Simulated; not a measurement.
## Cs3CdBr5 — electric field gradients

The cell is a computed structure from the Materials Project (it need not be an observed phase).

```cif
data_Cs3CdBr5
_symmetry_space_group_name_H-M 'I4/mcm'
_symmetry_Int_Tables_number 140
_cell_length_a 9.6581
_cell_length_b 9.6581
_cell_length_c 15.9712
_cell_angle_alpha 90.000
_cell_angle_beta 90.000
_cell_angle_gamma 90.000
loop_
_atom_site_label
_atom_site_type_symbol
_atom_site_symmetry_multiplicity
_atom_site_Wyckoff_symbol
_atom_site_fract_x
_atom_site_fract_y
_atom_site_fract_z
Cs1 Cs 8 h 0.6571 0.1571 0.0000
Cs5 Cs 4 a 0.0000 0.0000 0.7500
Cd Cd 4 b 0.5000 0.0000 0.2500
Br9 Br 16 l 0.1509 0.6509 0.1505
Br17 Br 4 c 0.0000 0.0000 0.0000
```

One atom of each set is listed; the run and its k-mesh use a cell of 18 atoms with edges of 10.51, 10.51, 10.51 Å.

All values are calculated (DFT, PBE, plane waves and PAW, scalar-relativistic, 420 eV cutoff, Γ-centred 4×4×4 k-points, Fermi–Dirac smearing 0.02 eV), not measured.

V_zz is the principal component of the electric field gradient with the largest magnitude, η = (V_xx − V_yy)/V_zz and C_Q = eQV_zz/h. ν_Q = 3|C_Q|/[2I(2I − 1)].

Cs-133: I = 7/2, Q = -3.430 mb; 79Br: I = 3/2, Q = 308.7 mb. Q values from Pyykkö, Mol. Phys. 116, 1328 (2018).

```json
{"site": "Cs1", "atoms": "4", "first shell": "8 Br at 3.56–3.83 Å", "C_Q (MHz)": "0.502", "η": "0.15", "ν_Q (MHz)": "0.036"}
{"site": "Cs5", "atoms": "2", "first shell": "10 Br at 3.99–4.00 Å", "C_Q (MHz)": "0.181", "η": "0.00", "ν_Q (MHz)": "0.013"}
{"site": "Br9", "atoms": "8", "first shell": "1 Cd at 2.60 Å", "C_Q (MHz)": "173", "η": "0.00", "ν_Q (MHz)": "86.6"}
{"site": "Br17", "atoms": "2", "first shell": "6 Cs at 3.64–3.99 Å", "C_Q (MHz)": "4.20", "η": "0.00", "ν_Q (MHz)": "2.10"}
```

An axis of threefold or higher order runs through Cs5 and Br17, so V_zz lies along it and η is zero. At Br9 V_zz points along its bond to Cd (within 1°).

Cd has no stable isotope with a ground-state quadrupole moment in the table, so these sites are left out.

Without spin–orbit coupling (the program notes it for Cd and Cs) the gradients can shift by some per cent, and by up to a factor of two, as the program warns.

Run time: the run behind this (18 atoms in its input) needed 94 s of wall time on 2 threads of Arm Neoverse N1, with a peak memory of 1.7 GiB. Command: `dft run input.yaml --threads 2 --pin off --max-ram 5120MiB --backend cpu --events-out ev --progress --plain --runs-dir out`. The host was shared, so the time is rough. The program was a development build.
